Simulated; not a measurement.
Space group Fm-3m (No. 225). a = 4.479 Å, b = 4.479 Å, c = 4.479 Å, α = 90.00°, β = 90.00°, γ = 90.00°
```json
{"atom": "H", "site": "4a", "symmetry": "m-3m", "x": "0.0000", "y": "0.0000", "z": "0.0000"}
{"atom": "Cl", "site": "4b", "symmetry": "m-3m", "x": "0.5000", "y": "0.0000", "z": "0.0000"}
```

Equation of state of this HCl structure (not necessarily the ground state), with shape and atoms relaxed at each volume where symmetry leaves them free. It has no gap at any of these volumes. Theory: DFT PBE+D3(BJ), scalar-relativistic, plane waves, PAW.

Cutoff 420 eV; k points 16×16×16 on the computed 2-atom cell (Γ-centred); Gaussian smearing, width 0.10 eV; no spin polarisation.

| V (Å³/atom) | E − E(largest V) (meV/atom) | P (GPa) |
| --- | --- | --- |
| 9.886 | 22.52 | 10.99 |
| 10.223 | 3.19 | 7.49 |
| 10.560 | -9.37 | 4.54 |
| 10.897 | -16.24 | 2.07 |
| 11.234 | -18.33 | -0.01 |
| 11.571 | -16.41 | -1.73 |
| 11.908 | -11.17 | -3.17 |
| 12.357 | 0.00 | -4.74 |

**Question.** Fit a third-order Birch–Murnaghan equation to E(V).

**Answer.** V0 = 11.23 Å³/atom, B0 = 63 GPa, B0' = 5.0.

Wall time of the runs with 2 atoms in the input, where recorded: PBE+D3(BJ) single point (7 runs), 1.3 to 1.8 s each; PBE+D3(BJ) cell relaxation, 7.2 s. They ran on one thread of Arm Neoverse V2. The times give a sense of scale, and aren't a controlled comparison. The hosts were shared, so the times are rough. The program was a development build.
